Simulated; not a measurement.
A failing phonon run on TaRu

Method: DFT PBEsol, scalar-relativistic, plane waves, PAW.

Launched with:
```bash
dft run input.yaml --threads 1 --pin off --max-ram 3072MiB --backend cpu --events-out ev --progress --plain --runs-dir out
```

Input (bare energies are in eV):
```yaml
crystal:
  lattice:
    - [3.0280813936, 0.0, 0.0]
    - [0.0, 3.0280813936, 0.0]
    - [0.0, 0.0, 3.3815681473]
  atoms:
    - { symbol: Ta, position: [0.5, 0.5, 0.5] }
    - { symbol: Ru, position: [0.0, 0.0, 0.0] }
basis:
  ecutwfc: 420
kpoints:
  mp_grid: { grid: [14, 14, 12] }
hamiltonian:
  xc: pbesol
scf:
  occupations: { method: fermi_dirac, width: 0.15 }
  max_iter: 70
  n_extra_bands: 0
output:
  eigenvalues: true
phonons:
  method: dfpt
```

The program ended with:
```
Error: inconsistent input (scf.n_extra_bands, scf.occupations.method): n_bands = 15 leaves no empty band above the 15 bands per channel that the deck's 29 electrons occupy, and the occupations search for the Fermi level (a smearing at a finite width, or tetrahedra): a level found among occupied bands alone can fill a metal as an insulator; raise scf.n_extra_bands until at least 16 bands are solved
```

Q: What in the input causes this, and what does a sound run give?

A: The cause is no empty bands. With this input instead (crystal left out)
```yaml
basis:
  ecutwfc: 420
kpoints:
  mp_grid: { grid: [14, 14, 12] }
hamiltonian:
  xc: pbesol
scf:
  occupations: { method: fermi_dirac, width: 0.15 }
output:
  eigenvalues: true
phonons:
  method: dfpt
```
the run finishes and gives the optical modes at Γ (cm⁻¹, by rank, no LO field; i marks imaginary):
```tsv
setting	mode 1	mode 2	mode 3
reference run	151	154	154
```
In a metal, frequencies and elastic constants depend on the k mesh and the smearing, soft modes and shear constants most. Spin–orbit coupling is left out, which matters for heavy elements.

Cost: 2 runs of about 0.86 core-minutes in all, on Intel Xeon 6975P-C (Granite Rapids) (shared hosts).